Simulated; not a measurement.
# Where the states of TiZn3 lie

```cif
data_structure
_symmetry_space_group_name_H-M 'Pm-3m'
_symmetry_Int_Tables_number 221
_cell_length_a 3.9322
_cell_length_b 3.9322
_cell_length_c 3.9322
_cell_angle_alpha 90.000
_cell_angle_beta 90.000
_cell_angle_gamma 90.000
_cell_volume 60.80
loop_
_atom_site_label
_atom_site_type_symbol
_atom_site_symmetry_multiplicity
_atom_site_Wyckoff_symbol
_atom_site_fract_x
_atom_site_fract_y
_atom_site_fract_z
_atom_site_occupancy
Ti1 Ti 1 a 0.00000 0.00000 0.00000 1
Zn1 Zn 3 c 0.00000 0.50000 0.50000 1
```

The runs use the primitive cell with vectors (3.932, 0.000, 0.000), (0.000, 3.932, 0.000), (0.000, 0.000, 3.932) Å, to which the k mesh refers.

The cell is COD entry 1527931, as deposited and not checked against the literature; nothing was relaxed.

The calculation used DFT, PBE, all-electron LAPW, scalar-relativistic.

The runs use a Γ-centred 9×9×9 k mesh, Fermi–Dirac smearing of 0.05 eV, basis error target 1 meV/atom, no spin polarisation.

Q: Which of the resolved shells contributes most within 0.3 eV of the Fermi level?

A: Ti 3d, with 74 % of all states there; Zn 3d follows with 2 %.

Q: Where is the centre of the filled Zn 3d states between -14 eV and the top of the filled states?

A: -6.79 eV from the Fermi level.

Q: Tabulate the density of states.

A: States per eV and cell, averaged over 0.4 eV, from -9.0 to 3.2 eV, with energies (bin centres) from the Fermi level; empty bins are left out. The partial columns, the largest 3 alone, are projections on Löwdin-orthogonalised atomic shells (those that the program's projection atoms carry: the occupied ones and, for some elements, an empty d or f shell; other empty shells have no column), summed over atoms of an element. Weights on diffuse s and p shells depend on that basis and aren't pure angular character.
| E (eV) | total | Zn 3d | Ti 3d | Zn 4s |
| --- | --- | --- | --- | --- |
| -8.9 | 0.17 | 0.00 | 0.00 | 0.12 |
| -8.5 | 0.35 | 0.02 | 0.00 | 0.24 |
| -8.1 | 0.57 | 0.08 | 0.00 | 0.38 |
| -7.7 | 1.61 | 0.78 | 0.01 | 0.69 |
| -7.3 | 20.74 | 19.36 | 0.22 | 0.88 |
| -6.9 | 27.36 | 26.58 | 0.16 | 0.39 |
| -6.5 | 24.02 | 23.53 | 0.07 | 0.33 |
| -6.1 | 3.42 | 2.86 | 0.04 | 0.45 |
| -5.7 | 0.78 | 0.22 | 0.06 | 0.43 |
| -5.3 | 0.78 | 0.14 | 0.07 | 0.45 |
| -4.9 | 0.67 | 0.10 | 0.06 | 0.37 |
| -4.5 | 0.77 | 0.10 | 0.07 | 0.41 |
| -4.1 | 0.96 | 0.10 | 0.10 | 0.49 |
| -3.7 | 1.06 | 0.10 | 0.13 | 0.54 |
| -3.3 | 1.05 | 0.10 | 0.12 | 0.62 |
| -2.9 | 1.29 | 0.11 | 0.21 | 0.75 |
| -2.5 | 1.43 | 0.11 | 0.34 | 0.74 |
| -2.1 | 1.28 | 0.07 | 0.39 | 0.53 |
| -1.7 | 1.51 | 0.06 | 0.51 | 0.39 |
| -1.3 | 1.88 | 0.06 | 0.78 | 0.34 |
| -0.9 | 2.20 | 0.05 | 1.14 | 0.20 |
| -0.5 | 3.32 | 0.07 | 2.19 | 0.11 |
| -0.1 | 3.68 | 0.06 | 2.71 | 0.05 |
| 0.3 | 1.93 | 0.03 | 1.50 | 0.02 |
| 0.7 | 1.51 | 0.03 | 1.22 | 0.02 |
| 1.1 | 1.29 | 0.02 | 1.00 | 0.02 |
| 1.5 | 3.79 | 0.03 | 3.18 | 0.10 |
| 1.9 | 3.56 | 0.04 | 2.59 | 0.16 |
| 2.3 | 3.15 | 0.04 | 1.76 | 0.23 |
| 2.7 | 1.84 | 0.02 | 0.79 | 0.19 |
| 3.1 | 1.51 | 0.01 | 0.49 | 0.25 |

Run time: the run behind this (4 atoms in its input) needed 34 s of wall time on one thread of Intel Xeon Platinum 8488C (Sapphire Rapids), with a peak memory of 0.46 GiB. Launch command: `dft run input.yaml --threads 1 --pin off --max-ram 4096MiB --backend cpu --events-out ev --progress --plain --runs-dir out`. The host was shared with other jobs. The program was a development build.
